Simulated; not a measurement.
**YbAl3: the effect of functional**

Crystal: YbAl3.

```
Yb Al
1.0
     4.37628    0.00000    0.00000
     0.00000    4.37628    0.00000
     0.00000    0.00000    4.37628
Yb Al
1 3
Direct
  0.00000 0.00000 0.00000
  0.50000 0.00000 0.50000
  0.50000 0.50000 0.00000
  0.00000 0.50000 0.50000
```

The cell comes from a database or a generator and needn't be the stable form of this composition.

The cell isn't the ideal one: volume scaled by 1.06.

Alike in all runs:

- Program: an electronic-structure code
- Task: single point
- Potentials or basis: built-in PAW
- k mesh: 6 × 6 × 6
- Occupations: fermi-dirac, width 0.05 eV
- Spin: collinear spin, ferromagnetic start
- Starting moments: [1.0, 0.0, 0.0, 0.0] μB

Q: One run gave: pressure -7.1 GPa. Which functional did it use?
A. PBEsol
B. LDA
C. r2SCAN

A: C.

| functional | cutoff | pressure (GPa) |
| --- | --- | --- |
| LDA | 420 eV (not typed: the program's choice for these potentials) | -9.3 |
| PBEsol | 420 eV (not typed: the program's choice for these potentials) | -7.7 |
| r2SCAN | 500 eV (not typed: the program's choice for these potentials) | -7.1 |

Caveats: the PAW data sets come from PBE, with cores solved anew for the run's functional, which leaves a small shift of forces and pressure; the starting moments weren't kept; the magnetic or orbital state may not be the lowest (some runs).

Wall times with 4 atoms in the input: PBEsol single point, 3.6 s on 2 threads of Arm Neoverse V2; LDA single point, 7.6 s on one thread of Intel Xeon at 2.3 GHz; r2SCAN single point, 8.8 s on 2 threads of Arm Neoverse V2. The times give a sense of scale, and aren't a controlled comparison. The hosts were shared with other jobs. The program was a development build.
